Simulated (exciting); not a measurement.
# ZrB (Fm-3m) in exciting: band structure with RPBE

Aim: the band structure of ZrB with RPBE.

All numbers are computed with exciting sodium; they aren't measurements. Logs are shortened: lines on timing, memory, paths and dates and some standing lists are left out, and cuts for length are marked.

### 1 The structure

The structure is cubic, space group Fm-3m (No. 225). Conventional cell: a = 4.650 Å, b = 4.650 Å, c = 4.650 Å, α = 90.00°, β = 90.00°, γ = 90.00°. Zr (site symmetry m-3m) is surrounded by 6 B at 2.33 Å. B (site symmetry m-3m) has 6 Zr at 2.33 Å as nearest neighbours.

### 2 Band structure, RPBE

run_exciting.py reads:

```python
import subprocess
import xml.etree.ElementTree as ET
from ase.io import read
from ase.units import Bohr

atoms = read("ZrB.cif")
import spglib
from ase import Atoms
cell, positions, numbers = spglib.find_primitive((atoms.cell[:], atoms.get_scaled_positions(), atoms.numbers), symprec=1e-5)
atoms = Atoms(numbers, cell=cell, scaled_positions=positions, pbc=True)
rmt = {'Zr': 2.3, 'B': 1.45}  # bohr
tasks = """
<groundstate do="fromscratch" ngridk="10 10 10" rgkmax="6" gmaxvr="16" lmaxapw="10" lmaxmat="10" lmaxvr="8" stype="Gaussian" swidth="0.00183747" nempty="14" ValenceRelativity="iora*" epsengy="1e-05" epspot="1e-05" maxscl="60" outputlevel="normal" radialgridtype="expocubic" findlinentype="no_search">
  <libxc exchange="XC_GGA_X_RPBE" correlation="XC_GGA_C_PBE"/>
</groundstate>
<properties>
  <bandstructure>
    <plot1d>
      <path steps="60">
        <point coord="0 0 0" label="G"/>
        <point coord="0.5 0 0.5" label="X"/>
        <point coord="0.5 0.25 0.75" label="W"/>
        <point coord="0.375 0.375 0.75" label="K"/>
        <point coord="0 0 0" label="G"/>
        <point coord="0.5 0.5 0.5" label="L"/>
        <point coord="0.625 0.25 0.625" label="U"/>
        <point coord="0.5 0.25 0.75" label="W"/>
        <point coord="0.5 0.5 0.5" label="L"/>
        <point coord="0.375 0.375 0.75" label="K" breakafter="true"/>
        <point coord="0.625 0.25 0.625" label="U"/>
        <point coord="0.5 0 0.5" label="X"/>
      </path>
    </plot1d>
  </bandstructure>
</properties>
"""

root = ET.Element("input")
ET.SubElement(root, "title").text = "ZrB"
structure = ET.SubElement(root, "structure", speciespath="./", tshift="false")
crystal = ET.SubElement(structure, "crystal", scale="1.0")
for vector in atoms.cell / Bohr:
    ET.SubElement(crystal, "basevect").text = " ".join(f"{x:.12f}" for x in vector)
symbols = atoms.get_chemical_symbols()
for element in dict.fromkeys(symbols):
    species = ET.SubElement(structure, "species", speciesfile=element + ".xml", rmt=str(rmt[element]))
    for symbol, position in zip(symbols, atoms.get_scaled_positions(wrap=False)):
        if symbol == element:
            ET.SubElement(species, "atom", coord=" ".join(f"{x:.12f}" for x in position))
root.extend(ET.fromstring("<tasks>" + tasks + "</tasks>"))
ET.indent(root)
ET.ElementTree(root).write("input.xml")
subprocess.run(["exciting_smp"], check=True)
```

ZrB.cif reads:

```cif
data_ZrB
_cell_length_a 4.65000000
_cell_length_b 4.65000000
_cell_length_c 4.65000000
_cell_angle_alpha 90.00000000
_cell_angle_beta 90.00000000
_cell_angle_gamma 90.00000000
_space_group_name_H-M_alt 'Fm-3m'
_space_group_name_Hall '-F 4 2 3'
_space_group_IT_number 225
loop_
_space_group_symop_operation_xyz
'x,y,z'
'-x,-y,-z'
'-y,x,z'
'y,-x,-z'
'-x,-y,z'
'x,y,-z'
'y,-x,z'
'-y,x,-z'
'x,-y,-z'
'-x,y,z'
'-y,-x,-z'
'y,x,z'
'-x,y,-z'
'x,-y,z'
'y,x,-z'
'-y,-x,z'
'z,x,y'
'-z,-x,-y'
'z,-y,x'
'-z,y,-x'
'z,-x,-y'
'-z,x,y'
'z,y,-x'
'-z,-y,x'
'-z,x,-y'
'z,-x,y'
'-z,-y,-x'
'z,y,x'
'-z,-x,y'
'z,x,-y'
'-z,y,x'
'z,-y,-x'
'y,z,x'
'-y,-z,-x'
'x,z,-y'
'-x,-z,y'
'-y,z,-x'
'y,-z,x'
'-x,z,y'
'x,-z,-y'
'-y,-z,x'
'y,z,-x'
'-x,-z,-y'
'x,z,y'
'y,-z,-x'
'-y,z,x'
'x,-z,y'
'-x,z,-y'
'x,y+1/2,z+1/2'
'-x,-y+1/2,-z+1/2'
'-y,x+1/2,z+1/2'
'y,-x+1/2,-z+1/2'
[... 63 lines left out ...]
'-z+1/2,y,-x+1/2'
'z+1/2,-x,-y+1/2'
'-z+1/2,x,y+1/2'
'z+1/2,y,-x+1/2'
'-z+1/2,-y,x+1/2'
'-z+1/2,x,-y+1/2'
'z+1/2,-x,y+1/2'
'-z+1/2,-y,-x+1/2'
'z+1/2,y,x+1/2'
'-z+1/2,-x,y+1/2'
'z+1/2,x,-y+1/2'
'-z+1/2,y,x+1/2'
'z+1/2,-y,-x+1/2'
'y+1/2,z,x+1/2'
'-y+1/2,-z,-x+1/2'
'x+1/2,z,-y+1/2'
'-x+1/2,-z,y+1/2'
'-y+1/2,z,-x+1/2'
'y+1/2,-z,x+1/2'
'-x+1/2,z,y+1/2'
'x+1/2,-z,-y+1/2'
'-y+1/2,-z,x+1/2'
'y+1/2,z,-x+1/2'
'-x+1/2,-z,-y+1/2'
'x+1/2,z,y+1/2'
'y+1/2,-z,-x+1/2'
'-y+1/2,z,x+1/2'
'x+1/2,-z,y+1/2'
'-x+1/2,z,-y+1/2'
'x+1/2,y+1/2,z'
'-x+1/2,-y+1/2,-z'
'-y+1/2,x+1/2,z'
'y+1/2,-x+1/2,-z'
'-x+1/2,-y+1/2,z'
'x+1/2,y+1/2,-z'
'y+1/2,-x+1/2,z'
'-y+1/2,x+1/2,-z'
'x+1/2,-y+1/2,-z'
'-x+1/2,y+1/2,z'
'-y+1/2,-x+1/2,-z'
'y+1/2,x+1/2,z'
'-x+1/2,y+1/2,-z'
'x+1/2,-y+1/2,z'
'y+1/2,x+1/2,-z'
'-y+1/2,-x+1/2,z'
'z+1/2,x+1/2,y'
'-z+1/2,-x+1/2,-y'
'z+1/2,-y+1/2,x'
'-z+1/2,y+1/2,-x'
'z+1/2,-x+1/2,-y'
'-z+1/2,x+1/2,y'
'z+1/2,y+1/2,-x'
'-z+1/2,-y+1/2,x'
'-z+1/2,x+1/2,-y'
'z+1/2,-x+1/2,y'
'-z+1/2,-y+1/2,-x'
'z+1/2,y+1/2,x'
'-z+1/2,-x+1/2,y'
'z+1/2,x+1/2,-y'
'-z+1/2,y+1/2,x'
'z+1/2,-y+1/2,-x'
'y+1/2,z+1/2,x'
'-y+1/2,-z+1/2,-x'
'x+1/2,z+1/2,-y'
'-x+1/2,-z+1/2,y'
'-y+1/2,z+1/2,-x'
'y+1/2,-z+1/2,x'
'-x+1/2,z+1/2,y'
'x+1/2,-z+1/2,-y'
'-y+1/2,-z+1/2,x'
'y+1/2,z+1/2,-x'
'-x+1/2,-z+1/2,-y'
'x+1/2,z+1/2,y'
'y+1/2,-z+1/2,-x'
'-y+1/2,z+1/2,x'
'x+1/2,-z+1/2,y'
'-x+1/2,z+1/2,-y'
loop_
_atom_site_label
_atom_site_type_symbol
_atom_site_symmetry_multiplicity
_atom_site_Wyckoff_symbol
_atom_site_fract_x
_atom_site_fract_y
_atom_site_fract_z
_atom_site_occupancy
Zr1 Zr 4 a 0.0000000000 0.0000000000 0.0000000000 1
B1 B 4 b 0.5000000000 0.0000000000 0.0000000000 1
```

Potentials or basis: all-electron LAPW+lo, shipped species files, valence relativity iora*.

Launch:

```bash
$ OMP_NUM_THREADS=1 python run_exciting.py
```

The program printed:

```text
================================================================================
EXCITING SODIUM started
[... 10 lines left out ...]

 Lattice vectors (cartesian) :
      0.0000000000      4.3936132426      4.3936132426
      4.3936132426      0.0000000000      4.3936132426
      4.3936132426      4.3936132426      0.0000000000

 Reciprocal lattice vectors (cartesian) :
     -0.7150362310      0.7150362310      0.7150362310
      0.7150362310     -0.7150362310      0.7150362310
      0.7150362310      0.7150362310     -0.7150362310

 Unit cell volume                           :     169.6271906097
 Brillouin zone volume                      :       1.4623257778

 Species :    1 (Zr)
     parameters loaded from                 :    Zr.xml
     name                                   :    zirconium
     nuclear charge                         :     -40.00000000
     electronic charge                      :      40.00000000
     atomic mass                            :  166291.17910000
     muffin-tin radius                      :       2.30000000
     # of radial points in muffin-tin       :     400

     atomic positions (lattice) :
       1 :   0.00000000  0.00000000  0.00000000

 Species :    2 (B)
     parameters loaded from                 :    B.xml
     name                                   :    boron
     nuclear charge                         :      -5.00000000
     electronic charge                      :       5.00000000
     atomic mass                            :   19707.24741000
     muffin-tin radius                      :       1.45000000
     # of radial points in muffin-tin       :     250

     atomic positions (lattice) :
       1 :   0.50000000  0.50000000  0.50000000

 Total number of atoms per unit cell        :       2

 Spin treatment                             :    spin-unpolarised

 Number of Bravais lattice symmetries       :      48
 Number of crystal symmetries               :      48

 k-point grid                               :      10   10   10
 Total number of k-points                   :      47
 k-point set is reduced with crystal symmetries

 R^MT_min * |G+k|_max (rgkmax)              :       6.00000000
 Species with R^MT_min                      :       2 (B)
 Maximum |G+k| for APW functions            :       4.13793103
 Maximum |G| for potential and density      :      16.00000000

 G-vector grid sizes                        :      32    32    32
 Total number of G-vectors                  :   11791

 Maximum angular momentum used for
     APW functions                          :      10
     computing H and O matrix elements      :      10
     potential and density                  :       8
     inner part of muffin-tin               :       2

 Total nuclear charge                       :     -45.00000000
 Total electronic charge                    :      45.00000000
 Total core charge                          :      30.00000000
 Total valence charge                       :      15.00000000

 Number of empty states                     :      14
 Total number of valence states             :      22

 Maximum Hamiltonian size                   :     227
 Maximum number of plane-waves              :     210
 Total number of local-orbitals             :      17

 Exchange-correlation type                  :     100
     libxc; exchange: Hammer, Hansen, and Norskov; correlation: Perdew, Burke & Ernzerhof (see libxc for references)

 Smearing scheme                            :    Gaussian
 Smearing width                             :       0.00183747

[... 17 lines left out ...]
+ SCF iteration number :    1                                                  +
++++++++++++++++++++++++++++++++++++++++++++++++++++++++++++++++++++++++++++++++
 Total energy                               :     -3619.23882977
 _______________________________________________________________
 Fermi energy                               :         0.37638498
 Kinetic energy                             :      3748.15195535
 Coulomb energy                             :     -7248.63540665
 Exchange energy                            :      -116.51966518
 Correlation energy                         :        -2.23571329

 DOS at Fermi energy (states/Ha/cell)       :        38.31701599

 Electron charges :
     core                                   :        30.00000000
     core leakage                           :         0.00075872
     valence                                :        15.00000000
     interstitial                           :         4.38805275
     charge in muffin-tin spheres :
                  atom     1    Zr          :        37.14199995
                  atom     2     B          :         3.46994730
     total charge in muffin-tins            :        40.61194725
     total charge                           :        45.00000000
[... 462 lines left out ...]
 Electron charges :
     core                                   :        30.00000000
     core leakage                           :         0.00077989
     valence                                :        15.00000000
     interstitial                           :         4.34933772
     charge in muffin-tin spheres :
                  atom     1    Zr          :        37.43785354
                  atom     2     B          :         3.21280874
     total charge in muffin-tins            :        40.65066228
     total charge                           :        45.00000000

 RMS change in effective potential (target) :  0.121810E-06  ( 0.100000E-04)
 Absolute change in total energy   (target) :  0.800059E-06  ( 0.100000E-04)
 Charge distance                   (target) :  0.278868E-08  ( 0.100000E-04)

++++++++++++++++++++++++++++++++++++++++++++++++++++++++++++++++++++++++++++++++
| Convergency criteria checked for the last 2 iterations                       +
| Convergence targets achieved. Performing final SCF iteration                 +
++++++++++++++++++++++++++++++++++++++++++++++++++++++++++++++++++++++++++++++++
 Total energy                               :     -3624.36330812
 _______________________________________________________________
 Fermi energy                               :         0.39793030
 Kinetic energy                             :      3744.30465670
 Coulomb energy                             :     -7249.84203992
 Exchange energy                            :      -116.58048676
 Correlation energy                         :        -2.24543813

 DOS at Fermi energy (states/Ha/cell)       :        42.58111499

 Electron charges :
     core                                   :        30.00000000
     core leakage                           :         0.00077989
     valence                                :        15.00000000
     interstitial                           :         4.34933771
     charge in muffin-tin spheres :
                  atom     1    Zr          :        37.43785353
                  atom     2     B          :         3.21280875
     total charge in muffin-tins            :        40.65066229
     total charge                           :        45.00000000

++++++++++++++++++++++++++++++++++++++++++++++++++++++++++++++++++++++++++++++++
[... 12 lines left out ...]
| EXCITING SODIUM stopped                                                      =
================================================================================
```

It took 63 s on 1 thread of Arm Neoverse V2, shared host; peak memory 0.13 GiB.

The run converged, but some of its settings lie outside the range that counts as converged (typed here: radialgridtype = expocubic; findlinentype = no_search; gmaxvr = 16), so its numbers aren't taken as properties of the crystal.

What came out:

```
Free energy                                       : -98623.9518 eV
Band gap on the k mesh                            : none (metal or under the smearing width)
All electrons inside the program's atomic spheres : Zr 37.44; B 3.21 (radii Zr 2.3, B 1.45 bohr)
```

Caveat: the log's total energy holds no entropy term; the free energy is that total less TS from the occupations.
